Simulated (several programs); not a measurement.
LiNbO2 (P6_3/mmc) from semi-empirical methods to plane-wave DFT

An 8-atom cell of LiNbO2 (P6_3/mmc) from a materials database, relaxed with r2SCAN in the unnamed code, was computed with several methods. Space group P6_3/mmc (No. 194), hexagonal; a = 2.903 Å, c = 10.435 Å in the conventional setting, 9.52 Å³ an atom. Li is surrounded by 6 O at 2.11 Å; Nb is surrounded by 6 O at 2.14 Å and 6 Nb at 2.90 Å; O is surrounded by 3 Li at 2.11 Å and 3 Nb at 2.14 Å. No spin polarisation and no zero-point or thermal motion.

```xyz
8
Lattice="2.9032 0.0000 0.0000 -1.4516 2.5143 0.0000 0.0000 0.0000 10.4352" Properties=species:S:1:pos:R:3 pbc="T T T"
Li    0.0000    0.0000    0.0000
Li    0.0000    0.0000    5.2176
Nb    0.0000    1.6762    7.8264
Nb    1.4516    0.8381    2.6088
O     0.0000    1.6762    1.2854
O     0.0000    1.6762    3.9322
O     1.4516    0.8381    6.5030
O     1.4516    0.8381    9.1498
```

Gaps and times are for a single point on this cell; volume and bulk modulus come from each method's own relaxation or energy curve at fixed shape, which is too stiff where a cell has free coordinates or axes. Times are rough, from shared hosts (Arm Neoverse V2; Intel Xeon 6975P-C), and each method has its own mesh and cell size. A dagger marks a closed or tiny gap in a crystal that DFT finds insulating: a failure of the method or a wrong SCF state. A double dagger marks a value from a curve with shape and coordinates held. PM6 (MOPAC), PM7 (MOPAC), GFN1-xTB (tblite) treat a cluster of cells at its zone centre, which samples few k points: where these miss a band edge, the gap comes out too large for that reason alone. Gaps from k meshes are read at a limited set of points (mesh, symmetry points, PBE's band edges), so each method's own least gap may be somewhat smaller. xTB and the PM methods were fitted mostly to molecules, and can miss a solid's gap by electronvolts. Minimal bases can be far off for gaps. Times of the plane-wave ladder aren't listed, since it ran on unlike processors and cards. GLLB-SC's gap includes the derivative discontinuity. d marks a direct gap, i an indirect one (no mark: not told apart), a dash a value that wasn't computed or didn't pass its checks.

| method | kind | gap (eV) | own volume (Å³/atom) | bulk modulus (GPa) | atoms computed | processor time |
| --- | --- | --- | --- | --- | --- | --- |
| PBEsol | semilocal | – | 9.41 | – | 8 | – |
| light PBE (260 eV and a coarse mesh) | light plane-wave | 1.66 d | – | – | 8 | 1.5 s |
| LDA | semilocal | 1.62 d | 9.12 | – | 8 | – |
| PBE | semilocal | 1.66 d | 9.72 | 214‡ | 8 | – |
| GFN1-xTB (tblite) | tight binding | 0.20† | – | – | cluster | – |
| r2SCAN | semilocal | 1.84 d | 9.52 | 233‡ | 8 | – |
| GLLB-SC (GPAW) | model potential | 2.36 | – | – | 8 | – |
| PM6 (MOPAC) | semi-empirical | 2.89 | – | – | cluster | – |
| PM7 (MOPAC) | semi-empirical | 3.85 | – | – | cluster | – |
| PBE/SZV (CP2K) | small basis | 1.69 d | 9.99‡ | 212‡ | 8 | – |
| PBE+SOC | semilocal | 1.61 d | – | – | 8 | – |
| HSE06 | hybrid | 2.41 d | – | – | 8 | – |
| PBE0 | hybrid | 3.11 d | – | – | 8 | – |
| PBE/DZVP (CP2K) | small basis | 1.68 d | 9.70‡ | 216‡ | 8 | – |
| r2SCAN0 | hybrid | 3.24 d | – | – | 8 | – |
| DDH-PBE0 | hybrid | 2.32 d | – | – | 8 | – |

Against HSE06 (2.41 eV) and with closed or daggered gaps left aside, the nearest gap at the points sampled is that of GLLB-SC (GPAW) (-0.05 eV) and the farthest that of PM7 (MOPAC) (+1.44 eV). HSE06 is only a yardstick of convenience, and nearness to it can be luck.

Volumes against r2SCAN's: PBEsol -1.2 %, LDA -4.2 %, PBE +2.1 %.

Runs without a result: GFN2-xTB (tblite) (single point).

Only the rows marked +SOC include spin-orbit coupling.
